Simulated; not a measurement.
# MgSe: the band gap up the ladder of functionals

One table from this session's results is given with a row withheld; the runs are named, their logs left out.

Program: an electronic-structure code. PAW datasets, plane waves. No spin polarisation and no zero-point or thermal motion.

## The structure to begin with

The cell was relaxed beforehand with r2SCAN.

The symmetry is F-43m (No. 216, cubic); conventional cell a = 5.947 Å, 26.29 Å³ an atom. Around Mg lie 4 Se at 2.58 Å; around Se lie 4 Mg at 2.58 Å.

As a file:

```
CELL_PARAMETERS angstrom
0.00000 2.97354 2.97354
2.97354 0.00000 2.97354
2.97354 2.97354 0.00000
ATOMIC_POSITIONS crystal
Mg 0.00000 0.00000 0.00000
Se 0.25000 0.25000 0.25000
```

Set-up of the first run:

The input, input.yaml:

```yaml
crystal:
  lattice:
    - [0.0, 2.9735406511, 2.9735406511]
    - [2.9735406511, 0.0, 2.9735406511]
    - [2.9735406511, 2.9735406511, 0.0]
  atoms:
    - { symbol: Mg, position: [0.0, 0.0, 0.0] }
    - { symbol: Se, position: [0.25, 0.25, 0.25] }
kpoints:
  mp_grid: { grid: [8, 8, 8] }
  band_path:
    path:
      - [[0.0, 0.0, 0.0], [-0.5, -0.5, -5.911818796476e-34], [-0.375, -0.375, 0.25]]
      - [[-0.375, -4.801480402923e-17, 0.375], [0.0, 0.0, 0.0], [-2.716132313136e-18, -2.716132313136e-18, 0.5], [-0.5, -0.25, 0.25], [-0.5, -0.5, -5.911818796476e-34]]
    npoints: 10
hamiltonian:
  xc: pbe
scf:
  occupations: { method: fermi_dirac, width: 0.02 }
  n_extra_bands: 4
output:
  forces: true
  stress: true
  eigenvalues: true
```

Launch:

```bash
> dft run input.yaml --threads 2 --pin off --max-ram 2211MiB --backend cpu --events-out ev --progress --plain --runs-dir out
```

Among the steps run: PBE bands along the symmetry lines; r2SCAN at the same geometry; HSE06; PBE+SOC at the same geometry; PBE0; LDA; G0W0 on PBE; One-shot GW from PBE; Single point with DDH-PBE0; HSE06+SOC at the same geometry; r2SCANh at the same geometry; LC-ωPBE at the same geometry.

One table of the session follows, with a row left open; its other results are not shown here.

```
                     level  gap (eV)
                       PBE      2.65
                    r2SCAN         ?
                     HSE06      3.62
                   PBE+SOC      2.52
                      PBE0      4.27
                       LDA      2.38
G0W0@PBE (156 empty bands)      4.07
G0W0@PBE (389 empty bands)      4.14
                  DDH-PBE0      4.03
                 HSE06+SOC      3.49
                   r2SCANh      3.86
                   LC-ωPBE      8.28
```

Estimate the missing values for r2SCAN.

As computed: gap (eV): 3.33. In the column «gap (eV)» it lies between PBE (2.65) and HSE06+SOC (3.49).

Meshes: PBE 8×8×8, r2SCAN 8×8×8, HSE06 6×6×6, PBE+SOC 8×8×8, PBE0 6×6×6, LDA 8×8×8, DDH-PBE0 6×6×6, HSE06+SOC 4×4×4, r2SCANh 6×6×6, LC-ωPBE 6×6×6.

In words: The gap runs from 2.38 eV (LDA) to 8.28 eV (LC-ωPBE). Against G0W0@PBE, PBE is short by 1.49 eV, at 64 % of it, and r2SCAN 81 %. PBE0 lies 0.65 eV above HSE06, which differs from it by screening the long-range exchange. No extrapolation in bands, cutoff or mesh was made for G0W0.

Limits of these values: Warnings in the runs' records: stress scf threshold loose, stress exchange threshold loose.

Run times: 12 timed runs behind this (inputs of 2 atoms) needed 2.8 s to 4.6 min of wall time each (median 71 s), on 2 threads of Arm Neoverse N1. Among them: LDA single point, 2.8 s; PBE band structure, 4 s; r2SCAN single point, 7 s; PBE0 single point, 89 s; HSE06 single point, 89 s; r2SCANh single point, 1.8 min. Each time covers all that its run computed. The hosts were shared, so the times are rough. The program was a development build.
